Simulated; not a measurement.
BaGaSnH:

```
Ba Sn Ga H
1.0
     4.59140    0.00000    0.00000
    -2.29570    3.97627    0.00000
     0.00000    0.00000    5.42570
Ba Sn Ga H
1 1 1 1
Direct
  0.33333 0.66667 0.00000
  0.66667 0.33333 0.45940
  0.00000 0.00000 0.58770
  0.00000 0.00000 0.90920
```

A run of the program on this cell left the log below. Logs are shortened: lines on timing, memory, paths and dates and some standing lists are left out, and cuts for length are marked.

```text
Warning: RAYON_NUM_THREADS=2 ignored (pool sized by the plan → 2); use --threads N
Engine: dft, aarch64-unknown-linux-gnu
Pseudopotentials: kind: paw
Pseudopotential: Ba, paw, valence charge 10, recommended cutoff 420 eV (normal), Ba.paw
Pseudopotential: Sn, paw, valence charge 14, recommended cutoff 420 eV (normal), Sn.paw
Pseudopotential: Ga, paw, valence charge 13, recommended cutoff 420 eV (normal), Ga.paw
Pseudopotential: H, paw, valence charge 1, recommended cutoff 420 eV (normal), H.paw
Functional definition: PBE
  parameter kappa = 0.804
  parameter beta = 0.06672455060314922
  exchange = pbe_x(kappa = kappa, mu = beta*pi^2/3)
  correlation = pbe_c(beta = beta)
Crystal: 4 atoms, lattice volume = 99.055 Å³
Basis set: ecut = 420 eV, 1921 PW (Γ), exchange–correlation on 64×64×80 points (8 copies of the dense FFT grid, shifted against one another)
Bands: 23, of which v1, the nominal top of the filled ones, is band 19 counted from 1 (18 counted from 0)
Symmetry: 6 space group operations
Space group: P3m1 (ITA 156), of the structure as read, at distance tolerance 4.6e-5 Å
k-points: 32 of 245 (time reversal used)
Non-local potential: Ba, projectors of the file, l = 0: 3, l = 1: 2, l = 2: 2, l = 3: 2
Non-local potential: Sn, projectors of the file, l = 0: 2, l = 1: 2, l = 2: 2, l = 3: 2
Non-local potential: Ga, projectors of the file, l = 0: 2, l = 1: 2, l = 2: 3, l = 3: 1
Non-local potential: H, projectors of the file, l = 0: 2, l = 1: 1
PAW form: soft (Blöchl's): semilocal exchange-correlation on the pseudo side does not see the compensation charge
PAW one-centre angular grid: Ba, 194 points (default); XC on 64 Gauss nodes
PAW one-centre angular grid: Sn, 590 points (default); XC on 64 Gauss nodes
PAW one-centre angular grid: Ga, 590 points (default); XC on 64 Gauss nodes
PAW one-centre angular grid: H, 110 points (default); XC on 64 Gauss nodes
Initial density: superposition of atomic densities (neutral atoms: chi_scale 0, normalization atom), corrected by the library's trained network
Initial wavefunctions: pseudopotential atomic-orbital guess
Functional: x = pbe(κ = 0.804, μ = 0.2195149727645171), c = pbe(β = 0.06672455060314922)
SCF iter   1: F=—  HF=-15774.705896 eV  |F-HF|=—  |Δ(HF+E_count)|=         —  Δρ=1.65e-3  dr2=4.19e-3  ethr=1.77e-3  ⟨swp⟩=7.7  Hψ=3910  notcnv=0
preconditioner: auto → Resta (q_TF=auto, 2.326 Å⁻¹)  ε∞=3.0  [insulator: Δε(μ)=0.385 eV  Ē_g=15.635 eV  σ=0.050 eV  W_gap=0.96  n_scr=22 (ndim 8)  ℏωp=22.4 eV  f_vac=0.000  D(μ)=0.02/eV (n_scr^D=0)  ε∞_Penn≈3.0]
SCF iter   2: F=—  HF=-15774.704425 eV  |F-HF|=—  |Δ(HF+E_count)|=   1.47e-3  Δρ=1.04e-3  dr2=1.43e-3  ethr=1.10e-5  ⟨swp⟩=2.5  Hψ=1700  notcnv=0
SCF iter   3: F=—  HF=-15774.704533 eV  |F-HF|=—  |Δ(HF+E_count)|=   1.08e-4  Δρ=4.41e-4  dr2=2.28e-4  ethr=3.76e-6  ⟨swp⟩=2.0  Hψ=1149  notcnv=0
SCF iter   4: F=—  HF=-15774.704465 eV  |F-HF|=—  |Δ(HF+E_count)|=   6.74e-5  Δρ=1.54e-4  dr2=3.33e-5  ethr=5.99e-7  ⟨swp⟩=2.0  Hψ=1129  notcnv=0
SCF iter   5: F=—  HF=-15774.704466 eV  |F-HF|=—  |Δ(HF+E_count)|=   6.73e-7  Δρ=7.46e-5  dr2=6.76e-6  ethr=8.77e-8  ⟨swp⟩=2.0  Hψ=1312  notcnv=0
SCF iter   6: F=—  HF=-15774.704468 eV  |F-HF|=—  |Δ(HF+E_count)|=   1.82e-6  Δρ=1.56e-5  dr2=3.21e-7  ethr=1.78e-8  ⟨swp⟩=2.0  Hψ=1153  notcnv=0
SCF iter   7: F=-15774.704468 eV  HF=-15774.704468 eV  |F-HF|=1.27e-8  |Δ(HF+E_count)|=   3.77e-7  Δρ=4.20e-6  dr2=2.00e-8  ethr=2.63e-10  ⟨swp⟩=6.8  Hψ=3681  notcnv=0
SCF 1 converged in 7 iterations: F = -15774.704468 eV  dr2 = 2.00e-8
  greatest PAW one-centre occupation: 0.994 electrons in one spin orbital (limit 2), on the Ga atom at site 2 (counted from 0), in its partial waves of l = 2
SCF converged after 7 iterations
Free energy (F): -15774.704468 eV
Harris-Foulkes:  -15774.704468 eV  (|F-HF|=1.27e-8)
Internal energy: -15774.704229 eV  (E = F + TS)
E sigma→0 (E₀):  -15774.704348 eV
Entropy (-TS):   -0.000239 eV (-0.060 meV/atom)
Fermi energy:    8.459407 eV
--- Per-component energies (eV) ---
  E_band       = -212.859602
  E_kinetic    = 484.728715
  E_local      = -3707.146135  (includes V_loc(G=0)·N_el)
  E_nonlocal   = 449.495304
  E_hartree    = 1832.522463
  E_xc         = -628.718540
  E_vxc        = -301.505718  (∫ρ·V_xc dr)
  E_paw        = -11351.761631  (= ΣΔE_a)
  E_vpaw       = -803.481676  (= ΣTr[D̂ρ^β])
  E_aug_tail   = -0.001243  (compensation charges beyond the density's cutoff)
  E_ewald      = -2853.823161
  E_smearing   = -0.000239  (= −TS)
  E_closure    = -0.000000  (closes the sum)
  Σ components = -15774.704468   (vs F -15774.704468, Δ=0.00e0)
--- Forces (eV/Å), atoms counted from 1 ---
  atom   1  Ba    -0.00000000    -0.00000000     0.00153714
  atom   2  Sn     0.00000000     0.00000000    -0.01975515
  atom   3  Ga     0.00000000    -0.00000000    -0.01498699
  atom   4  H      0.00000000     0.00000000     0.03320213
  max |Σ_I F_I| component: 2.87e-6 eV/Å
--- Stress (GPa, compression-positive) ---
        0.055962       0.000000      -0.000000
        0.000000       0.055962      -0.000000
       -0.000000      -0.000000      -0.247840
  P = ⅓ Tr σ = -0.0453 GPa (-0.453 kbar)
--- Band table (eV; the first three rows and the last of 32) ---
  k-point 0: bands = ["-19.6252", "-12.5046", "-12.5046", "-12.4294", "-12.4294", "-12.4145", "-6.5097", "-6.4589", "-6.4589", "-6.4268", "-6.4268", "-4.9627", "-4.7006", "-4.7006", "-0.8875", "3.6785", "6.9600", "7.8165", "7.8165", "8.8556", "11.3297", "11.3297", "11.6006"]
  k-point 1: bands = ["-19.6246", "-12.5046", "-12.5046", "-12.4296", "-12.4296", "-12.4143", "-6.5089", "-6.4588", "-6.4588", "-6.4271", "-6.4271", "-5.0166", "-4.6989", "-4.6989", "-0.6942", "3.3346", "7.2128", "7.9515", "7.9515", "8.9112", "10.5265", "10.5265", "11.1973"]
  k-point 2: bands = ["-19.6237", "-12.5045", "-12.5045", "-12.4298", "-12.4298", "-12.4139", "-6.5076", "-6.4585", "-6.4585", "-6.4274", "-6.4274", "-5.0987", "-4.6962", "-4.6962", "-0.3376", "2.7787", "7.8034", "8.2493", "8.2493", "8.6353", "9.8320", "9.8320", "10.8087"]
  k-point 31: bands = ["-19.5991", "-12.5041", "-12.5008", "-12.4320", "-12.4298", "-12.4088", "-6.4999", "-6.4673", "-6.4512", "-6.4346", "-6.4229", "-5.0294", "-4.9194", "-4.8851", "1.0547", "1.9122", "4.8233", "5.9737", "7.3917", "11.0865", "11.1144", "11.5371", "12.1193"]
```

Q: Write the input and the command behind it.

A: Single point with PBE, no spin polarisation. The files as run (others can give the same):

input.yaml
```yaml
crystal:
  lattice:
    - [4.5914, 0.0, 0.0]
    - [-2.2957, 3.9762690389, 0.0]
    - [0.0, 0.0, 5.4257]
  atoms:
    - { symbol: Ba, position: [0.3333333333, 0.6666666667, 0.0] }
    - { symbol: Sn, position: [0.6666666667, 0.3333333333, 0.4594] }
    - { symbol: Ga, position: [0.0, 0.0, 0.5877] }
    - { symbol: H, position: [0.0, 0.0, 0.9092] }
hamiltonian:
  xc: pbe
  pseudopotentials: { kind: paw }
kpoints:
  mp_grid: { grid: [7, 7, 5] }
scf:
  occupations: { method: fermi_dirac, width: 0.05 }
output:
  forces: true
  stress: true
  eigenvalues: true
```

Potentials or basis: built-in PAW.
Launch:
```console
$ dft run input.yaml --threads 2 --pin off --max-ram 5120MiB --backend cpu --events-out ev --progress --plain --runs-dir out
```

Caveat: odd divisions of the mesh miss points on the zone boundary, where band edges often lie, so the gap on the mesh can be too wide; spin-orbit coupling is left out, which moves the levels of the heavy elements.

Timing: the PBE single point behind this (4 atoms in its input) took 4.6 s on 2 threads of Arm Neoverse V1, with a peak memory of 0.38 GiB. The host was shared with other jobs. The program was a development build.
